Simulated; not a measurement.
The system is CsYbS2.

```
Yb Cs S
1.0
     2.13489    1.23258    7.80007
    -2.13489    1.23258    7.80007
     0.00000   -2.46516    7.80007
Yb Cs S
1 1 2
Cartesian
  0.0000 0.0000 11.7001
  0.0000 0.0000 0.0000
  0.0000 0.0000 5.2990
  0.0000 0.0000 18.1012
```

The cell comes from a database or a generator and needn't be the stable form of this composition.

| Quantity | Value |
| --- | --- |
| Program | unnamed code |
| Task | single point |
| Functional | PBE |
| Potentials or basis | built-in PAW |
| Cutoff | 420 eV (not typed: the program's choice for these potentials) |
| k mesh | 7 × 7 × 7 |
| Occupations | fermi-dirac, width 0.05 eV |
| Spin | collinear spin, ferromagnetic start |
| Starting moments | [1.0, 0.0, 0.0, 0.0] μB |

On this cell: pressure -1.9 GPa; largest force 0.215 eV/Å; net moment 0.87 μB per cell; site moments Yb +0.53; Cs +0.01; S +0.13 μB; band gap on the k mesh none (metal or under the smearing width).

The same run follows on a disturbed copy (atoms moved at random, drawn with an rms of 0.05 Å):

```
Yb Cs S
1.0
     2.13489    1.23258    7.80007
    -2.13489    1.23258    7.80007
     0.00000   -2.46516    7.80007
Yb Cs S
1 1 2
Direct
  0.49943 0.50590 0.49589
  0.00180 0.00849 0.98984
  0.22463 0.22089 0.23356
  0.78097 0.77666 0.77199
```

Q: What changes?

A: The energy (extrapolated to zero smearing) moves by -0.7 meV/atom; pressure -1.6 GPa; largest force 0.154 eV/Å; net moment 0.89 μB per cell; site moments Yb +0.54; Cs +0.01; S +0.13 μB; band gap on the k mesh none (metal or under the smearing width).

Forces on the atoms (eV/Å):
```
Yb   0.088 -0.067  0.107
Cs   0.017 -0.039  0.040
S   -0.049  0.125 -0.070
S   -0.056 -0.019 -0.077
```

Stress tensor (GPa, compression positive):
```
-2.37  0.01  0.01
 0.01 -2.40  0.13
 0.01  0.13  0.03
```

Caveats: spin-orbit coupling is left out, which moves the levels of the heavy elements; without U or exact exchange the f levels are misplaced, which can close gaps and shift moments and volumes.

Of two timed runs behind this (PBE single point; inputs of 4 atoms), the shorter took 15 s of wall time and the longer 2 min, on 2 threads of Arm Neoverse V2. Launch command: `dft run input.yaml --threads 2 --pin off --max-ram 5120MiB --backend cpu --events-out ev --progress --plain --runs-dir out`. The hosts were shared, so the times are rough. The program was a development build.
